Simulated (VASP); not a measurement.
# MgSe (Fm-3m) in VASP: further runs

One crystal, MgSe, is run at these levels: PBEsol; tasks: single point.

Everything below comes from runs of VASP 6.6.1. Logs are shortened: lines on timing, memory, paths and dates and some standing lists are left out, and cuts for length are marked.

## Step 1: Starting point

The structure is cubic, space group Fm-3m (No. 225). Conventional cell: a = 5.451 Å, b = 5.451 Å, c = 5.451 Å, α = 90.00°, β = 90.00°, γ = 90.00°. Around Se (site symmetry m-3m) lie 6 Mg at 2.73 Å. Mg (site symmetry m-3m) has 6 Se at 2.73 Å as nearest neighbours.

## Step 2: Single point, PBEsol

Contents of INCAR:

```
SYSTEM = MgSe
PREC = Accurate
ENCUT = 520
EDIFF = 1E-6
ISMEAR = 0
SIGMA = 0.1
LREAL = .False.
LASPH = .True.
NELM = 80
ALGO = Fast
ISIF = 2
LWAVE = .False.
LCHARG = .False.
GGA = PS
NBANDS = 11
```

Contents of KPOINTS:

```
regular mesh
0
Gamma
  8 8 8
  0 0 0
```

Contents of POSCAR:

```
MgSe
1.0
    0.0000000000      2.7255000000      2.7255000000
    2.7255000000      0.0000000000      2.7255000000
    2.7255000000      2.7255000000      0.0000000000
Se Mg
1 1
Direct
    0.5000000000      0.5000000000      0.5000000000
    0.0000000000      0.0000000000      0.0000000000
```

Potentials or basis: VASP PAW PBE potentials, release 64 (Se, Mg).

Launch:

```bash
> cat potpaw_PBE.64/Se/POTCAR potpaw_PBE.64/Mg/POTCAR > POTCAR
> mpirun -np 1 vasp_std > vasp.out
```

OUTCAR:

```text
SYSTEM = MgSe
   PREC = Accurate
   ENCUT = 520
   EDIFF = 1E-6
   ISMEAR = 0
   LREAL = .False.
   LASPH = .True.
   NELM = 80
   ISIF = 2
   GGA = PS

 ion  position               nearest neighbor table
   1  0.500  0.500  0.500-   2 2.73   2 2.73   2 2.73   2 2.73   2 2.73   2 2.73
   2  0.000  0.000  0.000-   1 2.73   1 2.73   1 2.73   1 2.73   1 2.73   1 2.73

  LATTYP: Found a face centered cubic cell.
 ALAT       =     5.4510000000

  Lattice vectors:

 A1 = (   0.0000000000,   2.7255000000,   2.7255000000)
 A2 = (   2.7255000000,   0.0000000000,   2.7255000000)
 A3 = (   2.7255000000,   2.7255000000,   0.0000000000)

Analysis of symmetry for initial positions (statically):
=====================================================================
 Subroutine PRICEL returns:
 Original cell was already a primitive cell.

 Routine SETGRP: Setting up the symmetry group for a
 face centered cubic supercell.

 Subroutine GETGRP returns: Found 48 space group operations
 (whereof 48 operations were pure point group operations)
 out of a pool of 48 trial point group operations.

The static configuration has the point symmetry O_h .

Analysis of symmetry for dynamics (positions and initial velocities):
=====================================================================
 Subroutine PRICEL returns:
 Original cell was already a primitive cell.

 Routine SETGRP: Setting up the symmetry group for a
 face centered cubic supercell.

 Subroutine GETGRP returns: Found 48 space group operations
 (whereof 48 operations were pure point group operations)
 out of a pool of 48 trial point group operations.

The dynamic configuration has the point symmetry O_h .

 Subroutine INISYM returns: Found 48 space group operations
 (whereof 48 operations are pure point group operations),
 and found     1 'primitive' translations

----------------------------------------------------------------------------------------

                                     Primitive cell

  volume of cell :      40.4919

  direct lattice vectors                    reciprocal lattice vectors
     0.000000000  2.725500000  2.725500000    -0.183452578  0.183452578  0.183452578
     2.725500000  0.000000000  2.725500000     0.183452578 -0.183452578  0.183452578
     2.725500000  2.725500000  0.000000000     0.183452578  0.183452578 -0.183452578

  length of vectors
     3.854439064  3.854439064  3.854439064     0.317749185  0.317749185  0.317749185

  position of ions in fractional coordinates (direct lattice)
     0.500000000  0.500000000  0.500000000
     0.000000000  0.000000000  0.000000000

  ion indices of the primitive-cell ions
   primitive index   ion index
                 1           1
                 2           2

----------------------------------------------------------------------------------------

 KPOINTS: regular mesh

Automatic generation of k-mesh.
 Grid dimensions read from file:
 generate k-points for:    8    8    8

 Generating k-lattice:

  Cartesian coordinates                     Fractional coordinates (reciprocal lattice)
    -0.022931572  0.022931572  0.022931572     0.125000000  0.000000000  0.000000000
     0.022931572 -0.022931572  0.022931572     0.000000000  0.125000000  0.000000000
     0.022931572  0.022931572 -0.022931572     0.000000000  0.000000000  0.125000000

  Length of vectors
     0.039718648  0.039718648  0.039718648

  Shift w.r.t. Gamma in fractional coordinates (k-lattice)
     0.000000000  0.000000000  0.000000000

 Subroutine IBZKPT returns following result:
 ===========================================

 Found     29 irreducible k-points:

 Following reciprocal coordinates:
            Coordinates               Weight
  0.000000  0.000000  0.000000      1.000000
  0.125000  0.000000  0.000000      8.000000
  0.250000  0.000000  0.000000      8.000000
  0.375000  0.000000  0.000000      8.000000
  0.500000  0.000000  0.000000      4.000000
  0.125000  0.125000  0.000000      6.000000
[... 16 lines left out ...]
  0.500000  0.250000  0.125000     48.000000
 -0.375000  0.250000  0.125000     24.000000
 [... further k-points ...]
   k-points           NKPTS =     29   k-points in BZ     NKDIM =     29   number of bands    NBANDS=     11
   number of dos      NEDOS =    301   number of ions     NIONS =      2
   total plane-waves  NPLWV =  27000
   dimension x,y,z NGX =    30 NGY =   30 NGZ =   30
   dimension x,y,z NGXF=    60 NGYF=   60 NGZF=   60
   ions per type =               1   1
   NGX,Y,Z   is equivalent  to a cutoff of  12.94, 12.94, 12.94 a.u.
   NGXF,Y,Z  is equivalent  to a cutoff of  25.88, 25.88, 25.88 a.u.
 SYSTEM =  MgSe
   PREC   = accura    normal or accurate (medium, high low for compatibility)
   ISTART =      0    job   : 0-new  1-cont  2-samecut
   ICHARG =      2    charge: 1-file 2-atom 10-const
   ISPIN  =      1    spin polarized calculation?
   LNONCOLLINEAR =      F non collinear calculations
   LSORBIT =      F    spin-orbit coupling
   LASPH  =      T    aspherical Exc in radial PAW
   ENCUT  =  520.0 eV  38.22 Ry    6.18 a.u.   7.17  7.17  7.17*2*pi/ulx,y,z
   NELM   =     80;   NELMIN=  2; NELMDL= -5     # of ELM steps
   EDIFF  = 0.1E-05   stopping-criterion for ELM
   LREAL  =      F    real-space projection
   EDIFFG = 0.1E-04   stopping-criterion for IOM
   NSW    =      0    number of steps for IOM
   IBRION =     -1    ionic relax: 0-MD 1-quasi-New 2-CG
   NFREE  =      0    steps in history (QN), initial steepest desc. (CG)
   ISIF   =      2    stress and relaxation
   ISYM   =      2    0-nonsym 1-usesym 2-fastsym
   POTIM  = 0.5000    time-step for ionic-motion
   TEBEG  =    0.0;   TEEND  =   0.0 temperature during run
   PSTRESS=    0.0 pullay stress
   NELECT =       8.0000    total number of electrons
   NUPDOWN=      -1.0000    fix difference up-down
   EMIN   =  10.00;   EMAX   =-10.00  energy-range for DOS
   EFERMI =   0.00;   METHOD = LEGACY
   ISMEAR =     0;   SIGMA  =   0.10  broadening in eV -4-tet -1-fermi 0-gaus
   EFERMI_NEDOS =   21; number of points for ismear=-14 and -15
   IALGO  =     68    algorithm
   IMIX   =      4    mixing-type and parameters
     AMIX     =   0.40;   BMIX     =  1.00
     AMIX_MAG =   1.60;   BMIX_MAG =  1.00
  volume/ion in A,a.u.               =      20.25       136.63
  Fermi-wavevector in a.u.,A,eV,Ry     =   0.953488  1.801831 12.369596  0.909140
  Thomas-Fermi vector in A             =   2.082148
   LORBIT       =      0    0 simple, 1 ext, 2 COOP (PROOUT), +10 PAW based schemes
   GGA     = PS    functional components
   LHFCALC =     F    Hartree Fock is set to
   AEXX    =    0.0000 exact exchange contribution
   IVDW    =     0    specifies the selected vdW correction
   LEPSILON=     F    determine dielectric tensor
   LRPA    =     F    only Hartree local field effects (RPA)
 non-spin polarized calculation
 RMM-DIIS sequential band-by-band and
 Gauss-broadening in eV      SIGMA  =   0.10
  energy-cutoff  :      520.00
  volume of cell :       40.49
 maximum number of plane-waves:      1106
 NGX is ok and might be reduce to    30
   NGX = 15   NGY = 15   NGZ = 15

 number of electron       8.0000001 magnetization

 Free energy of the ion-electron system (eV)
  ---------------------------------------------------
  ext. energy  EPLUGINS =         0.00000000
  ---------------------------------------------------
  free energy    TOTEN  =        -8.10598468 eV

  energy without entropy =       -8.10598468  energy(sigma->0) =       -8.10598468

 E-fermi :   3.5998     XC(G=0):  -9.6199

 val. band max:        3.1442031902   @ k =   0.0000   0.0000   0.0000
 cond. band min:       4.9056175748   @ k =   0.5000   0.5000   0.0000
 fundamental gap:      1.7614143846
 Fermi energy:         3.5998476381

 k-point     1 :       0.0000    0.0000    0.0000
  band No.  band energies     occupation
      1      -9.8272      2.00000
      2       3.1442      2.00000
      3       3.1442      2.00000
      4       3.1442      2.00000
      5       5.6441      0.00000
      6      10.4763      0.00000
      7      10.4763      0.00000
      8      10.4763      0.00000
      9      13.0851      0.00000
     10      13.0851      0.00000
     11      13.9363      0.00000

 k-point     2 :       0.1250    0.0000    0.0000
  band No.  band energies     occupation
      1      -9.6936      2.00000
      2       1.9033      2.00000
      3       3.0416      2.00000
      4       3.0416      2.00000
      5       6.6219      0.00000
      6      10.1519      0.00000
      7      10.7059      0.00000
      8      10.7059      0.00000
      9      12.0635      0.00000
     10      12.0635      0.00000
     11      13.8419      0.00000

 k-point     3 :       0.2500    0.0000    0.0000
  band No.  band energies     occupation
      1      -9.3353      2.00000
      2       0.0945      2.00000
      3       2.8200      2.00000
      4       2.8200      2.00000
      5       7.1637      0.00000
      6      10.1566      0.00000
      7      10.1566      0.00000
      8      10.8452      0.00000
      9      12.6618      0.00000
     10      12.6618      0.00000
     11      13.0601      0.00000
[... 267 lines left out ...]
 k-point    23 :       0.5000    0.2500    0.1250
  band No.  band energies     occupation
      1      -8.6961      2.00000
      2      -0.9652      2.00000
      3       1.0270      2.00000
      4       2.0899      2.00000
      5       7.8651      0.00000
      6       8.7645      0.00000
      7      10.2961      0.00000
      8      11.4044      0.00000
      9      13.9831      0.00000
     10      15.7522      0.00000
     11      16.5077      0.00000

 k-point    24 :      -0.3750    0.2500    0.1250
  band No.  band energies     occupation
      1      -8.5270      2.00000
      2      -1.3307      2.00000
      3       0.8822      2.00000
      4       1.9123      2.00000
      5       7.8452      0.00000
      6       8.4714      0.00000
      7      10.8495      0.00000
      8      12.1429      0.00000
      9      14.1251      0.00000
     10      14.8401      0.00000
     11      17.1485      0.00000

 [... further k-points ...]

------------------------ aborting loop because EDIFF is reached ----------------------------------------

  FORCE on cell =-STRESS in cart. coord.  units (eV):
  Direction    XX          YY          ZZ          XY          YZ          ZX
  --------------------------------------------------------------------------------------
  -------------------------------------------------------------------------------------
  Total       -0.0282494     -0.0282494     -0.0282494      0.0000000     -0.0000000      0.0000000
  in kB       -1.1177685     -1.1177685     -1.1177685      0.0000000     -0.0000000      0.0000000
  external PRESSURE =      -1.1177685 kB  Pullay stress =       0.0000000 kB

 VOLUME and BASIS-vectors are now :
 -----------------------------------------------------------------------------
  energy-cutoff  :      520.00
  volume of cell :       40.49
      direct lattice vectors                 reciprocal lattice vectors
     0.000000000  2.725500000  2.725500000    -0.183452578  0.183452578  0.183452578
     2.725500000  0.000000000  2.725500000     0.183452578 -0.183452578  0.183452578
     2.725500000  2.725500000  0.000000000     0.183452578  0.183452578 -0.183452578

 POSITION                                       TOTAL-FORCE (eV/Angst)
 -----------------------------------------------------------------------------------
      2.72550      2.72550      2.72550         0.000000     -0.000000      0.000000
      0.00000      0.00000      0.00000        -0.000000      0.000000     -0.000000
 -----------------------------------------------------------------------------------
    total drift:                               -0.000000     -0.000000      0.000000

  FREE ENERGIE OF THE ION-ELECTRON SYSTEM (eV)
  ---------------------------------------------------
  free  energy   TOTEN  =        -8.1059846848 eV

  energy  without entropy=       -8.1059846848  energy(sigma->0) =       -8.10598468
```

Run time: 12 s. Hardware: 1 thread of Intel Xeon Platinum 8559C (Emerald Rapids), shared host; peak memory 0.16 GiB.

What came out:

- Free energy: -8.1060 eV
- Pressure: -0.1 GPa
- Band gap on the k mesh: 1.76 eV, indirect (least direct gap 2.50 eV)

Caveat: the PAW data sets were made with another functional, which shifts forces and pressure a little.

## Step 3: Single point, PBEsol

Contents of run.py:

```python
from ase.calculators.vasp import Vasp
from ase.dft.bandgap import bandgap
from ase.io import read

atoms = read('MgSe.xyz')
calc = Vasp(
    directory='calc',
    xc='pbesol',
    pp='PBE',
    setups='recommended',
    prec='Accurate',
    encut=520,
    ediff=1e-06,
    ismear=0,
    sigma=0.1,
    lreal=False,
    lasph=True,
    nelm=80,
    algo='Fast',
    isif=2,
    lwave=False,
    lcharg=False,
    kpts=[8, 8, 8],
    gamma=True,
    nbands=11,
)
atoms.calc = calc

print('energy (eV):', atoms.get_potential_energy())
print('free energy (eV):', atoms.get_potential_energy(force_consistent=True))
print('forces (eV/A):')
print(atoms.get_forces())
print('stress (eV/A^3, Voigt):', atoms.get_stress())
print('Fermi level (eV):', calc.get_fermi_level())
gap, top, bottom = bandgap(calc)
print('band gap (eV):', gap, 'from (spin, k, band)', top, 'to', bottom)
```

Contents of MgSe.xyz:

```xyz
2
Lattice="0.0000000000 2.7255000000 2.7255000000 2.7255000000 0.0000000000 2.7255000000 2.7255000000 2.7255000000 0.0000000000" Properties=species:S:1:pos:R:3 pbc="T T T"
Se     2.7255000000      2.7255000000      2.7255000000
Mg     0.0000000000      0.0000000000      0.0000000000
```

Potentials or basis: VASP PAW PBE potentials, release 64 (Se, Mg).

Launch:

```bash
> python run.py
```

The program printed:

```text
energy (eV): -8.10598468
free energy (eV): -8.10598468
forces (eV/A):
[[ 0. -0.  0.]
 [-0.  0. -0.]]
stress (eV/A^3, Voigt): [ 0.00069766  0.00069766  0.00069766 -0.         -0.         -0.        ]
Fermi level (eV): 3.59984764
band gap (eV): 1.7613999999999996 from (spin, k, band) (0, np.int64(0), np.int64(3)) to (0, np.int64(20), np.int64(4))
```

OUTCAR:

```text
ENCUT = 520.000000
   EDIFF = 1.00e-06
   GGA = PS
   PREC = Accurate
   ISIF = 2
   ISMEAR = 0
   NELM = 80
   LASPH = .TRUE.
   LREAL = .FALSE.

 ion  position               nearest neighbor table
   1  0.500  0.500  0.500-   2 2.73   2 2.73   2 2.73   2 2.73   2 2.73   2 2.73
   2  0.000  0.000  0.000-   1 2.73   1 2.73   1 2.73   1 2.73   1 2.73   1 2.73

  LATTYP: Found a face centered cubic cell.
 ALAT       =     5.4510000000

  Lattice vectors:

 A1 = (   0.0000000000,   2.7255000000,   2.7255000000)
 A2 = (   2.7255000000,   0.0000000000,   2.7255000000)
 A3 = (   2.7255000000,   2.7255000000,   0.0000000000)

Analysis of symmetry for initial positions (statically):
=====================================================================
 Subroutine PRICEL returns:
 Original cell was already a primitive cell.

 Routine SETGRP: Setting up the symmetry group for a
 face centered cubic supercell.

 Subroutine GETGRP returns: Found 48 space group operations
 (whereof 48 operations were pure point group operations)
 out of a pool of 48 trial point group operations.

The static configuration has the point symmetry O_h .
[... 174 lines left out ...]
      2       3.1442      2.00000
      3       3.1442      2.00000
      4       3.1442      2.00000
      5       5.6441      0.00000
      6      10.4763      0.00000
      7      10.4763      0.00000
      8      10.4763      0.00000
      9      13.0851      0.00000
     10      13.0851      0.00000
     11      13.9363      0.00000
[... 309 lines left out ...]
 k-point    24 :      -0.3750    0.2500    0.1250
  band No.  band energies     occupation
      1      -8.5270      2.00000
      2      -1.3307      2.00000
      3       0.8822      2.00000
      4       1.9123      2.00000
      5       7.8452      0.00000
      6       8.4714      0.00000
      7      10.8495      0.00000
      8      12.1429      0.00000
      9      14.1251      0.00000
     10      14.8401      0.00000
     11      17.1485      0.00000

 [... further k-points ...]

------------------------ aborting loop because EDIFF is reached ----------------------------------------

  FORCE on cell =-STRESS in cart. coord.  units (eV):
  Direction    XX          YY          ZZ          XY          YZ          ZX
  --------------------------------------------------------------------------------------
  -------------------------------------------------------------------------------------
  Total       -0.0282494     -0.0282494     -0.0282494      0.0000000     -0.0000000      0.0000000
  in kB       -1.1177685     -1.1177685     -1.1177685      0.0000000     -0.0000000      0.0000000
  external PRESSURE =      -1.1177685 kB  Pullay stress =       0.0000000 kB

 VOLUME and BASIS-vectors are now :
 -----------------------------------------------------------------------------
  energy-cutoff  :      520.00
  volume of cell :       40.49
      direct lattice vectors                 reciprocal lattice vectors
     0.000000000  2.725500000  2.725500000    -0.183452578  0.183452578  0.183452578
     2.725500000  0.000000000  2.725500000     0.183452578 -0.183452578  0.183452578
     2.725500000  2.725500000  0.000000000     0.183452578  0.183452578 -0.183452578

 POSITION                                       TOTAL-FORCE (eV/Angst)
 -----------------------------------------------------------------------------------
      2.72550      2.72550      2.72550         0.000000     -0.000000      0.000000
      0.00000      0.00000      0.00000        -0.000000      0.000000     -0.000000
 -----------------------------------------------------------------------------------
    total drift:                               -0.000000     -0.000000      0.000000

  FREE ENERGIE OF THE ION-ELECTRON SYSTEM (eV)
  ---------------------------------------------------
  free  energy   TOTEN  =        -8.1059846848 eV

  energy  without entropy=       -8.1059846848  energy(sigma->0) =       -8.10598468
```

INCAR:

```text
ENCUT = 520.000000
SIGMA = 0.100000
EDIFF = 1.00e-06
ALGO = Fast
GGA = PS
PREC = Accurate
ISIF = 2
ISMEAR = 0
NBANDS = 11
NELM = 80
LASPH = .TRUE.
LCHARG = .FALSE.
LWAVE = .FALSE.
LREAL = .FALSE.
```

It took 15 s on 1 thread of Intel Xeon Platinum 8559C (Emerald Rapids), shared host; peak memory 0.16 GiB.

What came out:

- Free energy: -8.1060 eV
- Pressure: -0.1 GPa
- Band gap on the k mesh: 1.76 eV, indirect (least direct gap 2.50 eV)

Caveat: the PAW data sets were made with another functional, which shifts forces and pressure a little.
